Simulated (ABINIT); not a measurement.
# Fe3Si (P1) in ABINIT: Hund's J by linear response with PBEsol+U

Aim: the Hund's J by linear response of Fe3Si with PBEsol+U.

Everything below comes from runs of ABINIT 10.8.3 (patched build). Logs are shortened: lines on timing, memory, paths and dates and some standing lists are left out, and cuts for length are marked. The log counts tension as positive stress, the text compression.

**1. Starting point**

The typed cell holds 4 atoms: a = 2.836 Å, b = 2.836 Å, c = 5.507 Å, α = 90.00°, β = 90.00°, γ = 90.00°.

The cell comes from a database or a generator and needn't be the stable form of this composition.

**2. Hund's J by linear response, PBEsol+U, collinear spin, ferromagnetic start**

run.abi

```
# Datasets
ndtset 4

# Pseudopotentials
pp_dirpath "./"
pseudos "Fe.GGA_PBE-JTH.xml, Si.GGA_PBE-JTH.xml"

# Structure
acell 5.3585792086 5.3585792086 10.4067992471
rprim
     1.0000000000     0.0000000000     0.0000000000
     0.0000000000     1.0000000000     0.0000000000
     0.0000000000     0.0000000000     1.0000000000
ntypat 2
znucl 26 14
natom 4
typat 1 1 1 2
chkprim 0
chksymtnons 0
tolsym 1.0e-6
xred
   0.4189118100   0.4999514100   0.7080325900
   0.0629982800   0.1211820900   0.5100415700
   0.4758167900   0.4479146300   0.2102571200
   0.0422731100   0.9309518700   0.0716687200

# Plane-wave basis
ecut 598.650497 eV
pawecutdg 44.0
pawxcdev 0
pawovlp 30

# k points
kptopt 2
ngkpt 4 4 2
nshiftk 1
shiftk 0.0 0.0 0.0

# Exchange and correlation
ixc -116133

# Bands and occupations
nband 34
occopt 3
tsmear 0.136 eV

# Spin
nsppol 2
spinat
     0.0000000000     0.0000000000     3.0000000000
     0.0000000000     0.0000000000     3.0000000000
     0.0000000000     0.0000000000     3.0000000000
     0.0000000000     0.0000000000     0.0000000000
nsym 1

# DFT+U
usepawu 1
lpawu 2 -1
upawu 2.0 0.0 eV
jpawu 0.0 0.0 eV
dmatpuopt 2

# SCF cycle
nstep 120
tolvrs 1.0e-9

# Output
prteig 0
prtebands 0
prtden 0
prtwf 0

# Linear response
irdwfk 1
macro_uj 4
pawujat 1
pawujv1 -0.15 eV
pawujv2 -0.05 eV
pawujv3 0.05 eV
pawujv4 0.15 eV
```

gs.abi

```
# Pseudopotentials
pp_dirpath "./"
pseudos "Fe.GGA_PBE-JTH.xml, Si.GGA_PBE-JTH.xml"

# Structure
acell 5.3585792086 5.3585792086 10.4067992471
rprim
     1.0000000000     0.0000000000     0.0000000000
     0.0000000000     1.0000000000     0.0000000000
     0.0000000000     0.0000000000     1.0000000000
ntypat 2
znucl 26 14
natom 4
typat 1 1 1 2
chkprim 0
chksymtnons 0
tolsym 1.0e-6
xred
   0.4189118100   0.4999514100   0.7080325900
   0.0629982800   0.1211820900   0.5100415700
   0.4758167900   0.4479146300   0.2102571200
   0.0422731100   0.9309518700   0.0716687200

# Plane-wave basis
ecut 598.650497 eV
pawecutdg 44.0
pawxcdev 0
pawovlp 30

# k points
kptopt 2
ngkpt 4 4 2
nshiftk 1
shiftk 0.0 0.0 0.0

# Exchange and correlation
ixc -116133

# Bands and occupations
nband 34
occopt 3
tsmear 0.136 eV

# Spin
nsppol 2
spinat
     0.0000000000     0.0000000000     3.0000000000
     0.0000000000     0.0000000000     3.0000000000
     0.0000000000     0.0000000000     3.0000000000
     0.0000000000     0.0000000000     0.0000000000
nsym 1

# DFT+U
usepawu 1
lpawu 2 -1
upawu 2.0 0.0 eV
jpawu 0.0 0.0 eV
dmatpuopt 2

# SCF cycle
nstep 120
tolvrs 1.0e-9

# Output
prteig 0
prtebands 0
prtden 0
```

Potentials or basis: JTH PAW PBE v2.0.

Started as:

```sh
$ abinit gs.abi > log 2>&1
$ ln -s gso_WFK runi_DS1_WFK
$ ln -s gso_WFK runi_DS2_WFK
$ ln -s gso_WFK runi_DS3_WFK
$ ln -s gso_WFK runi_DS4_WFK
$ abinit run.abi > log 2>&1
$ lruj runo_DS1_LRUJ.nc runo_DS2_LRUJ.nc runo_DS3_LRUJ.nc runo_DS4_LRUJ.nc > lruj.log 2>&1
```

run.abo:

```text
.Version 10.8.3 of ABINIT
 DATASET    1 : space group P1 (#  1); Bravais aP (primitive triclinic)
================================================================================
 Values of the parameters that define the memory need for DATASET  1.
     intxc =       0    ionmov =       0      iscf =      17    lmnmax =      18
     lnmax =       6     mgfft =      45  mpssoang =       3    mqgrid =    3108
     natom =       4  nloc_mem =       2    nspden =       2   nspinor =       1
    nsppol =       2      nsym =       1    n1xccc =       1    ntypat =       2
    occopt =       3   xclevel =       2
       mpw =        1488          nfft =       25920          nkpt =          20
 PAW method is used; the additional fine FFT grid is defined by:
   mgfftf=        64    nfftf =     82944
================================================================================
================================================================================
[... 29 lines left out ...]
 DATASET    4 : space group P1 (#  1); Bravais aP (primitive triclinic)
================================================================================
 Values of the parameters that define the memory need for DATASET  4.
     intxc =       0    ionmov =       0      iscf =      17    lmnmax =      18
     lnmax =       6     mgfft =      45  mpssoang =       3    mqgrid =    3108
     natom =       4  nloc_mem =       2    nspden =       2   nspinor =       1
    nsppol =       2      nsym =       1    n1xccc =       1    ntypat =       2
    occopt =       3   xclevel =       2
       mpw =        1488          nfft =       25920          nkpt =          20
 PAW method is used; the additional fine FFT grid is defined by:
   mgfftf=        64    nfftf =     82944
================================================================================
================================================================================

--------------------------------------------------------------------------------
------------- Echo of variables that govern the present computation ------------
--------------------------------------------------------------------------------
 -outvars: echo values of preprocessed input variables --------
            acell      5.3585792086E+00  5.3585792086E+00  1.0406799247E+01 Bohr
              amu      5.58470000E+01  2.80855000E+01
         atvshift1      -0.00551   -0.00551   -0.00551   -0.00551   -0.00551
                         0.00551    0.00551    0.00551    0.00551    0.00551
                         0.00000    0.00000    0.00000    0.00000    0.00000
                         0.00000    0.00000    0.00000    0.00000    0.00000
                         0.00000    0.00000    0.00000    0.00000    0.00000
                         0.00000    0.00000    0.00000    0.00000    0.00000
                         0.00000    0.00000    0.00000    0.00000    0.00000
                         0.00000    0.00000    0.00000    0.00000    0.00000
         atvshift2      -0.00184   -0.00184   -0.00184   -0.00184   -0.00184
                         0.00184    0.00184    0.00184    0.00184    0.00184
                         0.00000    0.00000    0.00000    0.00000    0.00000
                         0.00000    0.00000    0.00000    0.00000    0.00000
[... 126 lines left out ...]
 Radius for shape functions =  1.80687083
 Compensation charge density is not taken into account in XC energy/potential

- pspini: atom type   2  psp file is ./Si.GGA_PBE-JTH.xml
 Pseudopotential format is: paw10
 basis_size (lnmax)=  4 (lmn_size=  8), orbitals=   0   0   1   1
 Spheres core radius: rc_sph= 1.90944987
 Shapefunction is BESSEL type: shapef(r,l)=aa(1,l)*jl(q(1,l)*r)+aa(2,l)*jl(q(2,l)*r)
 Radius for shape functions =  1.60149249
 Compensation charge density is not taken into account in XC energy/potential

   5.09456035E+03                                ecore*ucvol(ha*bohr**3)
--------------------------------------------------------------------------------

-inwffil : will read wavefunctions from disk file runi_DS1_WFK

 ******************************************
 DFT+U Method used: FLL
 ******************************************
[... 1354 lines left out ...]
-Cartesian components of stress tensor (GPa)         [Pressure=  3.0099E+01 GPa]
- sigma(1 1)= -2.98853133E+01  sigma(3 2)= -5.88853093E+00
- sigma(2 2)= -3.45838112E+01  sigma(3 1)= -2.12916798E+01
- sigma(3 3)= -2.58270906E+01  sigma(2 1)= -9.89062669E+00

== END DATASET(S) ==============================================================
================================================================================

 -outvars: echo values of variables after computation  --------
            acell      5.3585792086E+00  5.3585792086E+00  1.0406799247E+01 Bohr
           etotal1    -3.7676908718E+02
           etotal2    -3.7676022787E+02
           etotal3    -3.7675206794E+02
           etotal4    -3.7674511182E+02
            fcart1     9.5222322302E-02  8.6055690832E-02  1.3366222683E-01
                      -1.0828745623E-01 -1.0939737801E-01 -9.2338147851E-02
                       7.2912487480E-02 -1.0138947108E-03  3.7377621464E-02
                      -5.9847353557E-02  2.4355581887E-02 -7.8701700442E-02
            fcart2     9.2551102782E-02  8.4219718204E-02  1.3091531794E-01
                      -1.0636775608E-01 -1.0733904154E-01 -8.7617377142E-02
                       7.3405096821E-02 -9.9239804501E-04  3.6801526797E-02
                      -5.9588443519E-02  2.4111721377E-02 -8.0099467594E-02
            fcart3     8.9148948142E-02  8.2228221009E-02  1.2619785524E-01
                      -1.0392680413E-01 -1.0511203967E-01 -8.0891005822E-02
                       7.4082316659E-02 -8.5969899836E-04  3.6707214798E-02
                      -5.9304460667E-02  2.3743517661E-02 -8.2014064216E-02
            fcart4     8.4441154045E-02  7.9997335104E-02  1.1626173711E-01
                      -1.0045445864E-01 -1.0294173806E-01 -6.8727129067E-02
                       7.5004921538E-02 -2.4666731494E-04  3.7818900942E-02
                      -5.8991616944E-02  2.3191070275E-02 -8.5353508981E-02
           strten1    -1.2349877279E-03 -1.4164377539E-03 -1.1023070692E-03
                      -2.9069380545E-04 -7.8572912213E-04 -3.2995860334E-04
           strten2    -1.1870741826E-03 -1.3656253002E-03 -1.0493264942E-03
                      -2.6751308163E-04 -7.7143866922E-04 -3.2941510349E-04
           strten3    -1.1223901910E-03 -1.2956442060E-03 -9.8179901788E-04
                      -2.3890610034E-04 -7.5239902240E-04 -3.3049956596E-04
           strten4    -1.0157811517E-03 -1.1754798492E-03 -8.7784496728E-04
                      -2.0014709820E-04 -7.2368948586E-04 -3.3617556808E-04
           xangst      1.1878822463E+00  1.4176812154E+00  3.8991644998E+00
                       1.7864031658E-01  3.4362853909E-01  2.8088198358E+00
                       1.3492441699E+00  1.2701237447E+00  1.1578945796E+00
                       1.1987123701E-01  2.6398424970E+00  3.9468257919E-01
             xred      4.1891181000E-01  4.9995141000E-01  7.0803259000E-01
                       6.2998280000E-02  1.2118209000E-01  5.1004157000E-01
                       4.7581679000E-01  4.4791463000E-01  2.1025712000E-01
                       4.2273110000E-02  9.3095187000E-01  7.1668720000E-02
 Calculation completed.
```

gs.abo:

```text
.Version 10.8.3 of ABINIT
 Symmetries : space group P1 (#  1); Bravais aP (primitive triclinic)
================================================================================
 Values of the parameters that define the memory need of the present run
     intxc =       0    ionmov =       0      iscf =      17    lmnmax =      18
[... 431 lines left out ...]
                       1.3492441699E+00  1.2701237447E+00  1.1578945796E+00
                       1.1987123701E-01  2.6398424970E+00  3.9468257919E-01
             xred      4.1891181000E-01  4.9995141000E-01  7.0803259000E-01
                       6.2998280000E-02  1.2118209000E-01  5.1004157000E-01
                       4.7581679000E-01  4.4791463000E-01  2.1025712000E-01
                       4.2273110000E-02  9.3095187000E-01  7.1668720000E-02
 Calculation completed.
```

It took 17 min on 1 thread of Arm Neoverse V1, shared host; peak memory 0.17 GiB.

What came out:

| Property | Result |
| --- | --- |
| Free energy | -10252.0542 eV |
| Largest force | 9.174 eV/Å |
| Band gap on the k mesh | none (metal or under the smearing width) |
| Net moment | 5.63 μB per cell |
| Site moments | Fe +2.21, +2.36, +1.26; Si -0.06 μB |
| Hund's J from linear response | 0.66 eV |

Forces on the atoms (eV/Å):
```
Fe   4.678  4.281  6.630
Fe  -5.412 -5.463 -4.352
Fe   3.790 -0.049  1.885
Si  -3.057  1.231 -4.163
```

Eigenvalues of the final occupation matrices:
```
  site  spin  trace               eigenvalues
atom 1     1   4.11  0.76 0.80 0.83 0.84 0.87
atom 1     2   1.88  0.24 0.31 0.38 0.41 0.54
atom 2     1   4.18  0.79 0.83 0.85 0.85 0.86
atom 2     2   1.80  0.25 0.30 0.34 0.41 0.50
atom 3     1   3.72  0.71 0.73 0.74 0.76 0.78
atom 3     2   2.45  0.30 0.37 0.51 0.61 0.66
```

Caveat: the k mesh is coarse (spacing up to 0.57 Å⁻¹), so the values aren't converged; the shifted atom has its images in every cell, so this scalar value isn't converged in cell size and belongs to these projectors alone; the cutoff is too short for stress, so the log's stress isn't used; the atomic spheres overlap; the PAW data sets were made with another functional, which shifts forces and pressure a little; the U is typed as a test and isn't derived for this compound.
